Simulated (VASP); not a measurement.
# Mg2Ge: equation of state with PBE

The system is Mg2Ge.

```
CELL_PARAMETERS angstrom
0.00000 3.18900 3.18900
3.18900 0.00000 3.18900
3.18900 3.18900 0.00000
ATOMIC_POSITIONS crystal
Ge 0.00000 0.00000 0.00000
Mg 0.75000 0.75000 0.75000
Mg 0.25000 0.25000 0.25000
```

- Program: VASP 6.6.1
- Task: equation of state
- Functional: PBE
- Potentials or basis: VASP PAW PBE potentials, release 64 (Ge_d, Mg)
- Cutoff: 520 eV
- k mesh: 7 × 7 × 7
- Occupations: fermi-dirac, width 0.05 eV
- Spin: no spin polarisation

* Equilibrium volume: 22.00 Å³/atom
* Bulk modulus: 50 GPa
* Pressure derivative of the bulk modulus: 4.1

Energy against volume, from the lowest point:
```tsv
volume (Å³/atom)	energy (meV/atom)
20.324	22.85
20.756	12.11
21.188	4.94
21.621	1.01
22.053	0.00
22.486	1.63
22.918	5.65
```

All runs of the series together: 2.6 min on 1 thread of Intel(R) Xeon(R) Platinum 8488C (Sapphire Rapids), with other jobs on the host.

PBE usually gives volumes a little too large and moduli too small. Zero-point motion and thermal expansion aren't in these numbers.
